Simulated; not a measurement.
# MgRh: how the energy converges with the cutoff

MgRh, P1, a = 3.113 Å, b = 3.166 Å, c = 3.066 Å, α, β, γ = 90.0°, 90.4°, 90.9°. The program: PBE, PAW, cutoff varied, Γ-centred 10×10×10 mesh on 2 atoms, Gaussian smearing 0.10 eV; no spin polarisation. Single points at one geometry with displaced atoms, the cutoff alone changed; ΔE is the energy at zero smearing over the run at 600 eV. The runs up to 350 eV lie under the cutoff recommended for these PAW datasets.

```tsv
cutoff (eV)	ΔE (meV/atom)
200	5939.79
250	862.76
300	95.79
350	7.20
420	?
```

Task: Assume ΔE falls exponentially with the cutoff, fit y = ln ΔE against x, the cutoff in eV, to the other rows, and predict the missing value.

Result: y = 8.689, 6.760, 4.562, 1.974. Means x = 275.0, y = 5.4962; Σ(Δx)² = 12500, ΣΔxΔy = -558.6; the slope is their ratio. y = 17.78 − 0.04469 x, a factor of ten per 52 eV. At 420 eV this gives ΔE = 0.37 meV/atom. The run gave 1.48, a ratio of 0.25. Between neighbouring rows the decay runs from a factor of ten per 44 eV to one per 102 eV, so one exponential is only a rough guide. The fast fall gives way to a slow tail, so a fit to low cutoffs promises convergence too early.

Time and hardware: 6 of the runs behind this (PBE single point; inputs of 2 atoms) needed 7.5 to 19 s of wall time each (median 9.9 s), on 2 threads (processor not recorded). The program was a development build.
